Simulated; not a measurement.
## HfSiPd, a database entry at a rescaled volume

```
Hf Si Pd
1.0
     6.63360    0.00000    0.00000
     0.00000    3.91150    0.00000
     0.00000    0.00000    7.63823
Hf Si Pd
4 4 4
Direct
  0.02740 0.25000 0.18150
  0.47260 0.75000 0.68150
  0.52740 0.25000 0.31850
  0.97260 0.75000 0.81850
  0.76450 0.25000 0.63120
  0.73550 0.75000 0.13120
  0.26450 0.25000 0.86880
  0.23550 0.75000 0.36880
  0.14260 0.25000 0.55900
  0.35740 0.75000 0.05900
  0.64260 0.25000 0.94100
  0.85740 0.75000 0.44100
```

The numbers come from plane-wave PAW DFT: PBE, no spin polarisation, 420 eV, 5×9×5 Γ-centred k points, fermi-dirac occupations (width 0.1 eV). Nothing was relaxed.

**Stress.** The pressure is -1.9 GPa (compression positive), so with the atoms held at these fractions the cell would first shrink.
**Formation energy.** -0.94 eV an atom against the elements' usual phases (free molecules for gases, crystals otherwise, with no correction for O₂ or N₂), so it is bound against them; other compounds may still compete. Relaxing would lower it.
**Electronic structure.** It is a metal, with about 1.5 states/eV a cell as the mean within 0.25 eV of the Fermi level, mostly Hf d (59 %), Pd d (19 %) and Si p (16 %).
**Charges.** Bader charges in e: Hf +1.53, Si -0.64, Pd -0.89. In the mean Hf gives up most and Pd takes most.
**Forces.** The largest is on Si5 (and as large on other atoms): 0.64 eV/Å, components (-0.43, 0.00, -0.46). It makes 118° with the line to a nearest neighbour, Pd11 at 2.50 Å.

Origin: a database entry at a rescaled volume.

Timing: the run behind this (12 atoms in its input) needed 2.1 min (wall time) on one thread (processor not recorded). The program was a development build.
